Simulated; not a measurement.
CuO:

```xyz
4
Lattice="2.3446 -1.7134 0.0000 2.3446 1.7134 0.0000 -0.8605 0.0000 5.0594" Properties=species:S:1:pos:R:3 pbc="T T T"
Cu    1.1723    0.8457    0.0000
Cu    0.7420   -0.8457    2.5297
O     2.0724   -0.2841    1.2836
O     1.6421    0.2841    3.8133
```

Base run:

- Program: an electronic-structure code
- Functional: BLYP
- Potentials or basis: built-in PAW
- Cutoff: 420 eV
- Density cutoff: 1680 eV
- k mesh: 10 × 10 × 5
- Occupations: fermi-dirac, width 0.05 eV
- Spin: no spin polarisation

Its results: band gap on the k mesh none (metal or under the smearing width); pressure 12.4 GPa; largest force 0.779 eV/Å.

After a change of settings the same cell gave: band gap on the k mesh none (metal or under the smearing width); pressure -2.7 GPa; largest force 0.757 eV/Å. Which change was it?
A. functional from BLYP to r2SCAN; cutoff from 420 eV to 500 eV; density cutoff from 1680 eV to 2000 eV; k mesh from 10 × 10 × 5 to 6 × 6 × 3
B. functional from BLYP to LDA; k mesh from 10 × 10 × 5 to 6 × 6 × 3
C. functional from BLYP to PBEsol
D. functional from BLYP to r2SCAN; cutoff from 420 eV to 500 eV; density cutoff from 1680 eV to 2000 eV

C.

PBEsol binds more tightly than BLYP, so the same cell stands under less pressure.

Caveats: the run has no spin polarisation; semilocal functionals often make such compounds metallic where correlation or magnetic order opens a gap, which also shifts bond lengths; the PAW data sets come from PBE, with cores solved anew for the run's functional, which leaves a small shift of forces and pressure; the potentials were made for another functional, which shifts forces and pressure (some runs).

Not every run made on this cell is shown here.

Time and hardware: 15 timed runs behind this (inputs of 4 atoms) took 8 s to 5 min of wall time each (median 19 s), on 2 threads of Arm Neoverse V1 or Arm Neoverse V2. Among them: PBEsol band structure, 8 s; BLYP band structure (2 runs), 8.4 to 19 s each; LDA band structure (2 runs), 11 to 18 s each; PBEsol+U band structure (2 runs), 15 to 18 s each; LDA+U band structure, 22 s; r2SCAN+U band structure, 40 s. This isn't a like-for-like benchmark. The hosts were shared, and the program was a development build.
